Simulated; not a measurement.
CaC2: consecutive steps of a trajectory

Level of theory: DFT PBEsol, scalar-relativistic, plane waves, PAW. The runs took a 420 eV cutoff, a shifted (0.5, 0.5, 0.5 steps) 2×2×2 mesh and Fermi–Dirac smearing (0.22 eV). The mesh is coarse. No spin polarisation.

18 atoms, starting at 1.10 times the perfect crystal's volume (space group I4/mmm, the cell as given, not relaxed at this level); constant energy, velocities drawn at 2600 K, fixed cell; 56 steps of 2 fs. The run is short and not equilibrated.

Positions in Å, velocities in 0.01 Å/fs, forces in eV/Å; dE is the potential energy from the first frame shown.

```xyz
18
Lattice="-5.9902 -1.9967 -3.3055 5.9902 -1.9967 -3.3055 0.0000 -3.9935 6.6109" Properties=species:S:1:pos:R:3:v100:R:3:forces:R:3 pbc="T T T" time_fs=38.00 dE_eV=0.0000 T_K=1129
Ca   -4.3687   -3.6893    0.2873   -0.8211    0.5002    0.6717    0.6341   -1.0070   -0.1095
Ca   -1.9643   -2.1482   -3.2414    0.3489   -0.5730    0.0779    0.9093   -0.6119   -0.3874
Ca   -0.1251   -4.0414   -0.1465   -0.2212   -0.1324   -0.3606    0.4119    0.0729    0.2625
Ca    2.6668   -1.8710   -3.2974    1.1703    0.1494   -0.1661   -1.6498   -0.5979   -0.4588
Ca    3.8022   -4.0649    0.0606   -0.3428   -0.1622    0.1808    0.2964    0.0626   -0.0145
Ca    0.1552   -0.3693    0.0054    0.6919   -0.5028   -0.0295    0.8429    1.3885   -0.2101
C     2.4183   -6.6334    0.5399    1.2976   -1.0859    1.1958   -2.7286    3.5463   -2.2009
C    -1.6375   -1.7962    0.6458   -0.1338    0.3341    0.2626   -1.6175   -1.0937   -1.2766
C    -0.1610   -3.6294    4.0241   -0.6160    0.9534    1.0567   -0.3208   -1.6583   -3.8253
C     1.9214   -2.2568    0.1450   -0.5784   -0.7082   -1.8660    0.3822   -0.2608    2.1929
C    -2.4727   -5.6930    0.5001   -0.9358    0.5574    0.6844    1.8926    1.0403   -3.2331
C     0.1762   -3.7512   -2.8902   -0.1616    0.5123   -0.3609   -0.4734    0.1804   -2.4730
C     1.7734   -5.8870   -0.3375   -1.5149    1.9819   -0.5364    1.8903   -1.7559    2.3418
C    -2.2107   -2.3457   -0.3719    0.0638   -0.8641    0.6604    1.0880    1.0678    1.3409
C    -0.2252   -4.0756    2.7671   -0.4920   -0.3126   -0.8904    0.2491    1.6021    3.6812
C     1.6573   -2.1278   -1.0574    0.6174   -0.3613    0.1063    0.5918    0.3361   -1.8080
C    -2.0100   -5.3825   -0.7045   -0.4934    0.6921   -1.0921   -2.0696   -1.8430    3.3302
C     0.2165   -3.6419   -4.1910    0.1909    0.7059   -0.4688   -0.3288   -0.4684    2.8480
18
Lattice="-5.9902 -1.9967 -3.3055 5.9902 -1.9967 -3.3055 0.0000 -3.9935 6.6109" Properties=species:S:1:pos:R:3:v100:R:3:forces:R:3 pbc="T T T" time_fs=40.00 dE_eV=0.8398 T_K=779
Ca   -4.3848   -3.6798    0.3007   -0.7893    0.4514    0.6656    0.6867   -1.0164   -0.1438
Ca   -1.9569   -2.1599   -3.2401    0.3935   -0.6033    0.0583    0.9412   -0.6465   -0.4264
Ca   -0.1293   -4.0440   -0.1536   -0.2026   -0.1275   -0.3474    0.3618    0.1295    0.2837
Ca    2.6894   -1.8683   -3.3010    1.0905    0.1206   -0.1872   -1.6635   -0.6013   -0.4148
Ca    3.7954   -4.0681    0.0642   -0.3293   -0.1586    0.1791    0.2622    0.0866   -0.0534
Ca    0.1694   -0.3787    0.0047    0.7315   -0.4366   -0.0391    0.8009    1.3604   -0.1885
C     2.4399   -6.6494    0.5603    0.7309   -0.3737    0.6938   -4.3271    5.3188   -4.0482
C    -1.6428   -1.7913    0.6490   -0.3780    0.1660    0.0743   -1.4220   -0.9988   -1.0674
C    -0.1738   -3.6130    4.0391   -0.6692    0.6460    0.3421   -0.3416   -2.1684   -5.0715
C     1.9105   -2.2714    0.1112   -0.4639   -0.7819   -1.2428    1.0430   -0.6569    5.5653
C    -2.4884   -5.6801    0.5086   -0.6039    0.7425    0.0873    2.2393    1.2635   -4.1994
C     0.1722   -3.7407   -2.9014   -0.2381    0.5400   -0.7318   -0.4785    0.1643   -2.1440
C     1.7461   -5.8502   -0.3445   -1.0858    1.5524   -0.0084    3.4504   -3.5913    4.2310
C    -2.2077   -2.3613   -0.3565    0.2254   -0.6959    0.8559    0.9235    1.0259    1.0937
C    -0.2347   -4.0793    2.7552   -0.4483   -0.0156   -0.1967    0.2942    2.0946    4.9543
C     1.6706   -2.1345   -1.0582    0.6598   -0.2728   -0.4561   -0.0644    0.7649   -5.1940
C    -2.0232   -5.3717   -0.7210   -0.8528    0.3791   -0.4773   -2.4042   -2.0533    4.3237
C     0.2198   -3.6285   -4.1958    0.1402    0.6300   -0.0393   -0.3019   -0.4757    2.4996
18
Lattice="-5.9902 -1.9967 -3.3055 5.9902 -1.9967 -3.3055 0.0000 -3.9935 6.6109" Properties=species:S:1:pos:R:3:v100:R:3:forces:R:3 pbc="T T T" time_fs=42.00 dE_eV=0.9600 T_K=724
Ca   -4.4002   -3.6712    0.3139   -0.7550    0.4021    0.6585    0.7395   -1.0353   -0.1550
Ca   -1.9486   -2.1723   -3.2391    0.4368   -0.6321    0.0378    0.8595   -0.5475   -0.4243
Ca   -0.1332   -4.0465   -0.1604   -0.1871   -0.1210   -0.3332    0.2825    0.1403    0.3092
Ca    2.7104   -1.8661   -3.3049    1.0109    0.0923   -0.2076   -1.6443   -0.5707   -0.4356
Ca    3.7890   -4.0712    0.0678   -0.3172   -0.1543    0.1762    0.2397    0.0902   -0.0695
Ca    0.1845   -0.3867    0.0038    0.7685   -0.3715   -0.0472    0.7382    1.3417   -0.1479
C     2.4475   -6.6483    0.5677    0.0048    0.5135    0.0088   -4.7117    5.7255   -4.4794
C    -1.6526   -1.7896    0.6488   -0.5626    0.0435   -0.0337   -0.8756   -0.5253   -0.2773
C    -0.1878   -3.6036    4.0378   -0.7195    0.2976   -0.4608   -0.2849   -2.1691   -4.9234
C     1.9028   -2.2881    0.0953   -0.3037   -0.8902   -0.3403    0.9506   -0.6910    5.6687
C    -2.4969   -5.6633    0.5036   -0.2593    0.9332   -0.5595    2.0510    1.1107   -3.8530
C     0.1667   -3.7296   -2.9194   -0.3178    0.5571   -0.9715   -0.5131    0.0490   -0.8397
C     1.7300   -5.8249   -0.3379   -0.4949    0.9306    0.7037    3.9061   -4.1488    4.6332
C    -2.2017   -2.3736   -0.3376    0.3340   -0.5627    0.9644    0.4283    0.6318    0.2565
C    -0.2432   -4.0762    2.7592   -0.4036    0.3196    0.5904    0.2627    2.0780    4.8443
C     1.6837   -2.1387   -1.0757    0.6544   -0.1442   -1.2970   -0.0024    0.8366   -5.2734
C    -2.0441   -5.3674   -0.7236   -1.2212    0.0612    0.1908   -2.1812   -1.9034    3.9933
C     0.2221   -3.6167   -4.1926    0.0963    0.5587    0.2558   -0.2450   -0.4124    1.1733
18
Lattice="-5.9902 -1.9967 -3.3055 5.9902 -1.9967 -3.3055 0.0000 -3.9935 6.6109" Properties=species:S:1:pos:R:3:v100:R:3:forces:R:3 pbc="T T T" time_fs=44.00 dE_eV=0.3456 T_K=978
Ca   -4.4150   -3.6637    0.3270   -0.7182    0.3514    0.6513    0.7884   -1.0681   -0.1408
Ca   -1.9394   -2.1852   -3.2386    0.4737   -0.6530    0.0184    0.6731   -0.3195   -0.3838
Ca   -0.1368   -4.0489   -0.1670   -0.1757   -0.1153   -0.3174    0.1912    0.0990    0.3445
Ca    2.7298   -1.8646   -3.3093    0.9330    0.0664   -0.2309   -1.5897   -0.5065   -0.5310
Ca    3.7828   -4.0743    0.0713   -0.3059   -0.1504    0.1730    0.2335    0.0749   -0.0605
Ca    0.2002   -0.3935    0.0028    0.8022   -0.3072   -0.0533    0.6603    1.3317   -0.1018
C     2.4401   -6.6288    0.5607   -0.7141    1.3895   -0.6769   -4.2375    5.1801   -4.0561
C    -1.6653   -1.7896    0.6476   -0.6445    0.0175    0.0117   -0.1442    0.2015    0.8427
C    -0.2026   -3.6011    4.0207   -0.7554   -0.0065   -1.1248   -0.1622   -1.6160   -3.3419
C     1.8983   -2.3070    0.0976   -0.2063   -0.9648    0.3051    0.2616   -0.2379    2.3662
C    -2.4988   -5.6428    0.4862    0.0116    1.0704   -1.0342    1.3203    0.5974   -2.0565
C     0.1595   -3.7184   -2.9402   -0.4056    0.5497   -0.9467   -0.5805   -0.1419    1.1485
C     1.7263   -5.8130   -0.3163    0.1074    0.2899    1.4060    3.5913   -3.8275    4.1098
C    -2.1943   -2.3838   -0.3179    0.3492   -0.5118    0.9113   -0.2387    0.0014   -0.9173
C    -0.2508   -4.0665    2.7788   -0.3690    0.6079    1.2455    0.1679    1.5109    3.3102
C     1.6968   -2.1402   -1.1101    0.7036   -0.0429   -1.8736    0.6142    0.4247   -1.9050
C    -2.0720   -5.3692   -0.7134   -1.5086   -0.2048    0.6882   -1.3969   -1.4081    2.1985
C     0.2237   -3.6062   -4.1856    0.0644    0.5018    0.2837   -0.1521   -0.2960   -0.8256
18
Lattice="-5.9902 -1.9967 -3.3055 5.9902 -1.9967 -3.3055 0.0000 -3.9935 6.6109" Properties=species:S:1:pos:R:3:v100:R:3:forces:R:3 pbc="T T T" time_fs=46.00 dE_eV=-0.1665 T_K=1187
Ca   -4.4290   -3.6572    0.3399   -0.6792    0.2988    0.6454    0.8306   -1.1165   -0.1057
Ca   -1.9296   -2.1984   -3.2384    0.4999   -0.6607    0.0013    0.4164   -0.0020   -0.3238
Ca   -0.1403   -4.0511   -0.1731   -0.1683   -0.1124   -0.2997    0.1130    0.0182    0.3915
Ca    2.7477   -1.8635   -3.3142    0.8584    0.0442   -0.2601   -1.5112   -0.4166   -0.6801
Ca    3.7767   -4.0772    0.0747   -0.2946   -0.1475    0.1707    0.2338    0.0423   -0.0363
Ca    0.2165   -0.3990    0.0017    0.8322   -0.2433   -0.0574    0.5868    1.3216   -0.0698
C     2.4190   -6.5927    0.5406   -1.2602    2.0693   -1.1904   -2.5604    3.2816   -2.3365
C    -1.6784   -1.7889    0.6492   -0.6203    0.1007    0.2195    0.4452    0.8333    1.7432
C    -0.2180   -3.6039    3.9928   -0.7668   -0.1609   -1.3808    0.0214   -0.3062    0.1554
C     1.8946   -2.3267    0.1075   -0.2131   -0.9561    0.3932   -0.3460    0.3464   -1.2696
C    -2.4964   -5.6204    0.4622    0.1209    1.0988   -1.0826    0.0406   -0.2448    1.4547
C     0.1505   -3.7077   -2.9573   -0.5042    0.5125   -0.6209   -0.6471   -0.3213    2.9068
C     1.7343   -5.8133   -0.2816    0.5657   -0.1936    1.9168    2.1136   -2.1911    2.2484
C    -2.1877   -2.3940   -0.3012    0.2691   -0.5546    0.6869   -0.7588   -0.5339   -1.8757
C    -0.2579   -4.0519    2.8090   -0.3543    0.7449    1.5007    0.0148    0.1951   -0.1335
C     1.7118   -2.1404   -1.1506    0.8422   -0.0182   -1.8800    1.1119   -0.1171    1.8264
C    -2.1044   -5.3756   -0.6961   -1.6251   -0.3652    0.7587   -0.0538   -0.5889   -1.3211
C     0.2247   -3.5966   -4.1812    0.0481    0.4619    0.0106   -0.0510   -0.1999   -2.5740
18
Lattice="-5.9902 -1.9967 -3.3055 5.9902 -1.9967 -3.3055 0.0000 -3.9935 6.6109" Properties=species:S:1:pos:R:3:v100:R:3:forces:R:3 pbc="T T T" time_fs=48.00 dE_eV=0.1711 T_K=1036
Ca   -4.4421   -3.6517    0.3528   -0.6384    0.2438    0.6414    0.8652   -1.1694   -0.0602
Ca   -1.9194   -2.2117   -3.2385    0.5133   -0.6526   -0.0129    0.1381    0.3371   -0.2676
Ca   -0.1436   -4.0534   -0.1789   -0.1640   -0.1138   -0.2795    0.0654   -0.0742    0.4464
Ca    2.7642   -1.8628   -3.3197    0.7875    0.0264   -0.2967   -1.4315   -0.3222   -0.8412
Ca    3.7710   -4.0802    0.0781   -0.2836   -0.1466    0.1694    0.2223   -0.0034   -0.0177
Ca    0.2335   -0.4033    0.0005    0.8591   -0.1800   -0.0606    0.5299    1.3068   -0.0632
C     2.3897   -6.5461    0.5131   -1.3663    2.2514   -1.2330    1.2402   -1.0145    1.8061
C    -1.6901   -1.7855    0.6564   -0.5389    0.2430    0.5053    0.5677    0.9383    1.8150
C    -0.2333   -3.6076    3.9655   -0.7477   -0.0572   -0.9560    0.2160    1.5969    5.1325
C     1.8898   -2.3452    0.1134   -0.2904   -0.8657    0.0114   -0.6156    0.7784   -3.4837
C    -2.4939   -5.5989    0.4429    0.0213    0.9941   -0.5213   -1.2804   -1.0576    5.5318
C     0.1393   -3.6979   -2.9651   -0.6066    0.4569   -0.1309   -0.6274   -0.3709    3.1934
C     1.7490   -5.8207   -0.2397    0.6149   -0.2212    1.9341   -1.5013    1.8477   -2.0332
C    -2.1836   -2.4060   -0.2904    0.1429   -0.6425    0.3750   -0.8123   -0.5595   -2.0070
C    -0.2650   -4.0367    2.8388   -0.3648    0.6233    1.0835   -0.1447   -1.7095   -5.0588
C     1.7304   -2.1410   -1.1853    1.0326   -0.0683   -1.4006    1.2582   -0.5068    4.1411
C    -2.1370   -5.3838   -0.6830   -1.5227   -0.3956    0.2187    1.3289    0.2103   -5.4014
C     0.2256   -3.5877   -4.1851    0.0425    0.4276   -0.4237   -0.0186   -0.2277   -2.8322
18
Lattice="-5.9902 -1.9967 -3.3055 5.9902 -1.9967 -3.3055 0.0000 -3.9935 6.6109" Properties=species:S:1:pos:R:3:v100:R:3:forces:R:3 pbc="T T T" time_fs=50.00 dE_eV=0.9958 T_K=718
Ca   -4.4545   -3.6474    0.3656   -0.5961    0.1868    0.6393    0.8915   -1.1970   -0.0252
Ca   -1.9091   -2.2245   -3.2389    0.5141   -0.6298   -0.0249   -0.1041    0.6107   -0.2302
Ca   -0.1468   -4.0557   -0.1843   -0.1616   -0.1188   -0.2568    0.0374   -0.1324    0.4987
Ca    2.7792   -1.8624   -3.3260    0.7200    0.0125   -0.3400   -1.3748   -0.2541   -0.9593
Ca    3.7654   -4.0831    0.0815   -0.2737   -0.1476    0.1683    0.1885   -0.0363   -0.0299
Ca    0.2509   -0.4062   -0.0007    0.8833   -0.1178   -0.0640    0.4773    1.2790   -0.0784
C     2.3643   -6.5027    0.4913   -0.7551    1.6255   -0.4925    6.3686   -6.7768    7.4116
C    -1.6999   -1.7792    0.6694   -0.4754    0.3522    0.7305    0.2236    0.4209    0.9885
C    -0.2479   -3.6061    3.9546   -0.7058    0.2830    0.0877    0.3048    2.6385    7.8599
C     1.8830   -2.3613    0.1080   -0.3897   -0.7238   -0.6047   -0.6211    0.9885   -4.1859
C    -2.4956   -5.5807    0.4413   -0.2014    0.8165    0.4495   -1.4918   -1.1533    6.5531
C     0.1262   -3.6894   -2.9625   -0.6944    0.4052    0.2683   -0.4656   -0.2726    1.7755
C     1.7589   -5.8222   -0.2043   -0.0279    0.5208    1.1494   -6.5006    7.3887   -7.7351
C    -2.1820   -2.4197   -0.2862    0.0455   -0.6865    0.1144   -0.3997    0.0113   -1.2382
C    -0.2725   -4.0270    2.8523   -0.3912    0.2639    0.0549   -0.1842   -2.7643   -7.7458
C     1.7531   -2.1432   -1.2066    1.2268   -0.1632   -0.6728    1.1591   -0.6752    4.9189
C    -2.1653   -5.3914   -0.6873   -1.2880   -0.3534   -0.7293    1.5931    0.3147   -6.3993
C     0.2264   -3.5795   -4.1982    0.0328    0.3780   -0.7620   -0.1021   -0.3902   -1.3789
```

Q: What is the next frame?

A:
```xyz
18
Lattice="-5.9902 -1.9967 -3.3055 5.9902 -1.9967 -3.3055 0.0000 -3.9935 6.6109" Properties=species:S:1:pos:R:3:v100:R:3:forces:R:3 pbc="T T T" time_fs=52.00 dE_eV=0.5984 T_K=871
Ca   -4.4660   -3.6443    0.3784   -0.5527    0.1297    0.6381    0.9120   -1.1776   -0.0256
Ca   -1.8989   -2.2368   -3.2395    0.5052   -0.5968   -0.0356   -0.2672    0.7592   -0.2154
Ca   -0.1500   -4.0581   -0.1892   -0.1612   -0.1246   -0.2318   -0.0202   -0.1099    0.5378
Ca    2.7930   -1.8623   -3.3333    0.6544    0.0010   -0.3869   -1.3500   -0.2230   -0.9859
Ca    3.7600   -4.0861    0.0849   -0.2657   -0.1488    0.1654    0.1470   -0.0150   -0.0896
Ca    0.2688   -0.4080   -0.0020    0.9045   -0.0576   -0.0683    0.4034    1.2206   -0.1018
C     2.3595   -6.4810    0.4934    0.2872    0.5165    0.7006    6.6059   -7.0290    7.4413
C    -1.7091   -1.7715    0.6856   -0.4787    0.3564    0.7951   -0.2653   -0.3675   -0.1842
C    -0.2615   -3.5962    3.9690   -0.6599    0.6178    1.1244    0.2676    1.5295    5.0455
C     1.8742   -2.3742    0.0892   -0.4776   -0.5678   -1.2231   -0.4732    0.9531   -3.5115
C    -2.5020   -5.5662    0.4609   -0.3586    0.6787    1.2351   -0.4650   -0.5620    3.2273
C     0.1116   -3.6817   -2.9543   -0.7489    0.3725    0.3898   -0.2126   -0.1337   -0.2629
C     1.7479   -5.7999   -0.1937   -1.0863    1.7125   -0.0987   -6.6744    7.4464   -7.8013
C    -2.1817   -2.4334   -0.2859    0.0263   -0.6190    0.0053    0.1600    0.8290   -0.1189
C    -0.2806   -4.0261    2.8410   -0.4123   -0.0942   -0.9614   -0.0790   -1.6934   -4.9063
C     1.7795   -2.1475   -1.2122    1.3959   -0.2656    0.0658    0.9464   -0.5985    4.2749
C    -2.1885   -5.3980   -0.7122   -1.1108   -0.3476   -1.4853    0.6123   -0.2424   -3.0117
C     0.2269   -3.5726   -4.2156    0.0047    0.2995   -0.8174   -0.2477   -0.5859    0.6883
```

Cost: 1 run of about 16 core-minutes (earlier runs that led there not counted), on Arm Neoverse N1 (shared hosts).